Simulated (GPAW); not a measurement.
Runs of GPAW 26.7.0 on GeSe. Symmetry: Pnma, No. 62, orthorhombic system. Conventional cell: a = 10.790 Å, b = 3.820 Å, c = 4.380 Å, α = 90.00°, β = 90.00°, γ = 90.00°. Se (site symmetry m) is surrounded by 3 Ge at 2.54 to 2.58 Å. Ge (site symmetry m) has 3 Se at 2.54 to 2.58 Å as nearest neighbours. 

| task | level | potentials or basis | spin | band path | band points | spin axis theta (degrees) | spin axis phi (degrees) | older calculator (legacy_gpaw) | gap on the mesh (eV) | pressure (GPa) | largest force (eV/Å) |
| --- | --- | --- | --- | --- | --- | --- | --- | --- | --- | --- | --- |
| band structure | optPBE-vdW | GPAW PAW data sets (gpaw-data 1.2.1), pw | SOC, no magnetisation | GXSYGZURTZ,YT,UX,SR | 80 | 54.7 | 45 | - | 0.75 | - | 0.34 |
| band structure | LDA | the program's PAW data sets (release 1.2.1) made for this functional, pw | SOC, no magnetisation | GXSYGZURTZ,YT,UX,SR | 100 | 90 | 45 | - | 0.64 | -1.7 | 0.17 |
| band structure | rSCAN | GPAW PAW data sets (gpaw-data 1.2.1), pw | SOC, no magnetisation | GXSYGZURTZ,YT,UX,SR | 60 | 0 | 0 | - | 0.90 | 1.7 | (a) |
| band structure | SOGGA | PAW data sets generated in the run's folder for this functional, pw | SOC, no magnetisation | GXSYGZURTZ,YT,UX,SR | 80 | 0 | 0 | - | 0.64 | -0.3 | (b) |

Alike in all rows: cell as given; k mesh 2 × 4 × 4; cutoff (eV) 600; smearing fermi-dirac 0.05 eV; the mesh is coarse, so values aren't converged.

Fill in the values left out.

(a) 0.22; (b) 0.20.

Caveats: spin-orbit coupling was added after a scalar SCF, so levels and gaps hold it while energy, forces, pressure and moments don't; this program's spin-orbit splittings come out too wide for heavy elements; the PAW data sets were made with another functional, which shifts forces and pressure a little (some runs); the mesh misses the band edges, which the band path finds closer together (some runs).

A k mesh can miss the band edges, and rows without SOC leave out spin-orbit coupling on Ge, Se.

Runs at the PBE level aren't shown here.

Wall time of the runs with 8 atoms in the input: optPBE-vdW band structure, 4.4 min; SOGGA band structure, 4.8 min; LDA band structure, 5.8 min; rSCAN band structure, 10 min. They ran on one thread of AMD EPYC 7B13 (Zen 3) or Intel Xeon Platinum 8488C (Sapphire Rapids). Each time covers all that its run computed. The hosts were shared, so the times are rough.
